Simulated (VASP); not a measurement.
Write the native input for VASP 6.6.1 that does the following.

- Task: relaxation of cell and atoms
- Functional: PW91
- Potentials or basis: VASP PAW PBE potentials, release 64 (Hg, S)
- Cutoff: 600 eV
- k mesh: 8 × 8 × 8
- Occupations: fermi-dirac, width 0.05 eV
- Spin: no spin polarisation
- Further INCAR settings: ALGO = Normal; EDIFF = 1e-06; IBRION = 2; EDIFFG = -0.01; NSW = 60; ISIF = 3

The structure of HgS lies in POSCAR:

```
HgS
1.0
    0.0000000000      2.9258500000      2.9258500000
    2.9258500000      0.0000000000      2.9258500000
    2.9258500000      2.9258500000      0.0000000000
Hg S
1 1
Direct
    0.0000000000      0.0000000000      0.0000000000
    0.7500000000      0.7500000000      0.7500000000
```

Measurements of this composition are mostly on another form, of space group No. 152.

These files were run (other wordings do the same):

INCAR

```
SYSTEM = HgS
  PREC = Accurate
  ENCUT = 600
  EDIFF = 1E-6
  ISMEAR = -1
  SIGMA = 0.05
  LREAL = .FALSE.
  LASPH = .TRUE.
  NELM = 60
  ALGO = Normal
  ISIF = 3
  LWAVE = .FALSE.
  LCHARG = .FALSE.
  GGA = 91
  IBRION = 2
  NSW = 60
  EDIFFG = -0.01
```

KPOINTS

```
Automatic mesh
0
G
  8 8 8
  0 0 0
```

Potentials or basis: VASP PAW PBE potentials, release 64 (Hg, S).

Run with:

```console
$ cat potpaw_PBE.64/Hg/POTCAR potpaw_PBE.64/S/POTCAR > POTCAR
$ mpirun -np 1 vasp_std > vasp.out
```

It gave:

```yaml
Relaxed_volume: 27.05 Å³/atom
Relaxed_cell: a = 4.245 Å, b = 4.245 Å, c = 4.245 Å, α = 60.00°, β = 60.00°, γ = 60.00°
Space_group_after_relaxing_to_0.05_Å: F-43m (No. 216)
Energy_gained_by_relaxing: 28.0 meV/atom
Ionic_steps: 3
Pressure_after_relaxing: 0.0 GPa
Band_gap_on_the_k_mesh: none (metal or under the smearing width)
```

Caveat: the PAW data sets were made with another functional, which shifts forces and pressure a little.

Wall time 38 s on 1 thread of Intel(R) Xeon(R) Platinum 8488C (Sapphire Rapids), with other jobs on the host, peak memory 0.22 GiB.
